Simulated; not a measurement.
# Trial structures of BiBr3

BiBr3 was placed in 5 structures, taken from a database of computed structures, borrowed from other compounds or built from prototypes, and relaxed with PBEsol and then r2SCAN+rVV10, symmetry kept. Energies are static, from a final single point; gaps are the least over its mesh and special points. Computed values for non-magnetic cells; some structures come from databases, others from prototypes and may be hypothetical.

| start | ends in | volume (Å³/atom) | energy, r2SCAN+rVV10 (meV/atom) | gap, r2SCAN+rVV10 (eV) | shaken (PBEsol) |
| --- | --- | --- | --- | --- | --- |
| ReO3 type (No. 167) | R-3c | 33.33 | 29 | 2.06 | returns (8 atoms) |
| TiAl3 type (No. 139) | I4/mmm | 25.52 | 500 | 0.50 | falls 454 meV |
| TiPt3 type (No. 194) | P6_3/mmc | 38.34 | 99 | 3.01 | falls 38 meV |
| GdF3 type (No. 225) | Fm-3m | 25.58 | 508 | 0.57 | falls 434 meV |
| database cell C2/m (8 atoms) | C2/m | 35.27 | 0 | 3.03 | returns (8 atoms) |

Energies count from the lowest cell; the last column tells what a randomly displaced small cell does when relaxed without symmetry, which tests only the distortions that fit it.

Of the symmetric cells the lowest is the one started from database cell C2/m (8 atoms), which ends in C2/m (No. 12), 29 meV an atom below the next (ReO3 type (No. 167)). With PBEsol some shaken cells land within 15 meV an atom of the lowest symmetric one. Other structures, not tried here, could lie lower.

The cells shaken are PBEsol's, whose volumes can differ from those tabled by ten per cent. The falls are PBEsol's, in meV an atom on the shaken cell's own mesh; a cell that falls isn't a minimum, and its place in the table may change once it distorts.

The cells in order of energy (the first three):
- database cell C2/m (8 atoms): C2/m, 35.27 Å³ an atom. Bi has 6 Br at 2.87–2.88 Å; Br has 2 Bi at 2.87 Å; Br has 2 Bi at 2.88 Å.
- ReO3 type (No. 167): R-3c, 33.33 Å³ an atom. Bi has 6 Br at 2.87 Å; Br has 2 Bi at 2.87 Å.
- TiPt3 type (No. 194): P6_3/mmc, 38.34 Å³ an atom. Around Bi lie 6 Br at 2.90 Å; around Br lie 2 Bi at 2.90 Å.

The lowest symmetric cell:
```yaml
crystal:
  lattice:
    - [3.56615, -6.17557, 0.01499]
    - [3.56615, 6.17557, 0.01499]
    - [-2.38524, 0.00000, 6.39573]
  atoms:
    - { symbol: Bi, position: [0.83363, 0.16637, 0.00000] }
    - { symbol: Bi, position: [0.16637, 0.83363, 0.00000] }
    - { symbol: Br, position: [0.41589, 0.07648, 0.74395] }
    - { symbol: Br, position: [0.92352, 0.58411, 0.25605] }
    - { symbol: Br, position: [0.07648, 0.41589, 0.74395] }
    - { symbol: Br, position: [0.58411, 0.92352, 0.25605] }
    - { symbol: Br, position: [0.75715, 0.75715, 0.73776] }
    - { symbol: Br, position: [0.24285, 0.24285, 0.26224] }
```

Spin-orbit coupling is left out; in compounds of Pb, Bi, Tl or Hg it can lower a gap by up to about 1 eV, split its edges or invert the bands.

For some runs the program warns that the potential is rough where the density is thin, which bears on the empty states there.

Wall times with 4 to 8 atoms in the input: r2SCAN+rVV10 single point (5 runs), 6.6 to 36 s each; r2SCAN+rVV10 relaxation (5 runs), 21 s to 1.9 min each; PBEsol relaxation (10 runs), 5.3 s to 14 min each. They ran on 2 to 4 threads of Arm Neoverse V1 or Arm Neoverse V2. Launch command of the longest: `dft run input.yaml --threads 2 --pin off --max-ram 2211MiB --backend cpu --events-out ev --progress --plain --runs-dir out`. The times give a sense of scale, and aren't a controlled comparison. The hosts were shared, so the times are rough. The program was a development build.
